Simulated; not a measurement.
## In2Bi: how the energy converges with the cutoff

In2Bi, P6/mmm, a = 5.612 Å, c = 3.308 Å. The structure is a Materials Project entry; whether it is the stable form wasn't checked. The program: PBE, PAW, cutoff varied, Γ-centred 9×9×12 mesh on 3 atoms, Gaussian smearing 0.10 eV; no spin polarisation. Single points at one geometry, the cutoff alone changed; ΔE is the energy at zero smearing over the run at 600 eV (runs within 0.3 meV/atom of it are left out). The runs up to 350 eV lie under the cutoff recommended for these PAW datasets.

| cutoff (eV) | ΔE (meV/atom) |
| --- | --- |
| 200 | 8288.46 |
| 250 | 964.83 |
| 300 | 73.61 |
| 350 | ? |
| 420 | 1.35 |

Q: Assume ΔE falls exponentially with the cutoff, fit y = ln ΔE against x, the cutoff in eV, to the other rows, and predict the missing value.

A: y = 9.023, 6.872, 4.299, 0.300. Means x = 292.5, y = 5.1235; Σ(Δx)² = 26675, ΣΔxΔy = -1056; the slope is their ratio. y = 16.71 − 0.03959 x, a factor of ten per 58 eV. At 350 eV this gives ΔE = 17.35 meV/atom. The run gave 3.87, a ratio of 4.48. Between neighbouring rows the decay runs from a factor of ten per 39 eV to one per 153 eV, so one exponential is only a rough guide. The fast fall gives way to a slow tail.

Time and hardware: 7 of the runs behind this (PBE single point; inputs of 3 atoms) needed 2.1 to 10 s of wall time each (median 4.5 s), on 2 threads (processor not recorded). The program was a development build.
